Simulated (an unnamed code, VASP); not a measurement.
**TiCo3 in VASP and in the unnamed code**

INCAR

```
SYSTEM = TiCo3
PREC = Accurate
ENCUT = 520
EDIFF = 1E-7
ISMEAR = -1
SIGMA = 0.05
LREAL = .FALSE.
LASPH = .TRUE.
NELM = 100
ALGO = Normal
ISIF = 2
LWAVE = .FALSE.
LCHARG = .FALSE.
ISPIN = 2
MAGMOM = 2 2 2 1
LORBIT = 11
LMAXMIX = 4
GGA = PE
NBANDS = 32
```

File KPOINTS:

```
regular mesh
0
G
  8 8 8
  0 0 0
```

File POSCAR:

```
TiCo3
1.0
    3.4981019942      0.0000000000      0.0000000000
    0.0000000000      3.4981019942      0.0000000000
    0.0000000000      0.0000000000      3.4981019942
Co Ti
3 1
Direct
    0.5000000000      0.5000000000      0.0000000000
    0.5000000000      0.0000000000      0.5000000000
    0.0000000000      0.5000000000      0.5000000000
    0.0000000000      0.0000000000      0.0000000000
```

File input.yaml:

```yaml
crystal:
  lattice:
    - [3.4981019942, 0.0, 0.0]
    - [0.0, 3.4981019942, 0.0]
    - [0.0, 0.0, 3.4981019942]
  atoms:
    - { symbol: Co, position: [0.5, 0.5, 0.0], spin: 2.0 }
    - { symbol: Co, position: [0.5, 0.0, 0.5], spin: 2.0 }
    - { symbol: Co, position: [0.0, 0.5, 0.5], spin: 2.0 }
    - { symbol: Ti, position: [0.0, 0.0, 0.0], spin: 1.0 }
hamiltonian:
  xc: pbe
  pseudopotentials: { kind: paw }
magnetization:
  spin_polarized: true
kpoints:
  mp_grid: { grid: [8, 8, 8] }
scf:
  occupations: { method: fermi_dirac, width: 0.05 }
output:
  forces: true
  stress: true
  eigenvalues: true
```

Change from the starting cell: volume scaled by 0.94.

Alike in both runs: task single point; functional PBE; k mesh 8 × 8 × 8; occupations fermi-dirac, width 0.05 eV; collinear spin, ferromagnetic start.

|  | VASP | unnamed code |
| --- | --- | --- |
| version | VASP 6.6.1 | unnamed code |
| potentials or method | VASP PAW PBE potentials, release 64 (Co, Ti_sv) | unnamed-code PAW |
| plane-wave cutoff (eV) | 520 | 420 |
| valence electrons in the cell | 39 | 63 |

```csv
,VASP,unnamed code,unnamed code less VASP
gap on the k mesh at the Fermi level (eV),none,none,-
pressure (GPa),15.6,16.5,+0.93
net moment per atom (μB),0.07,0.09,+0.016
size of the moment on the site where the two differ most (μB),0.12,0.14,+0.027
```

Site moments also hang on the region over which each program counts them. A gap of «none» marks a metal or a gap that the smearing closes. The two sets of potentials don't hold the same shells in valence.

Caveats: the starting moments weren't kept (unnamed code).

Time and hardware:

|  | VASP | unnamed code |
| --- | --- | --- |
| wall time | not given | 8.1 s |
| run on | 1 core | 2 threads |
| processor | Intel Xeon 6975P-C (Granite Rapids) | Arm Neoverse V2 |
| launch command | `mpirun -np 1 vasp_std > vasp.out` | `dft run input.yaml --threads 2 --pin off --max-ram 5120MiB --backend cpu --events-out ev --progress --plain --runs-dir out` |

Each time is that of a single run on a host shared with other jobs, which can slow it. A time includes anything else that the run computed. The unnamed code was a development build.
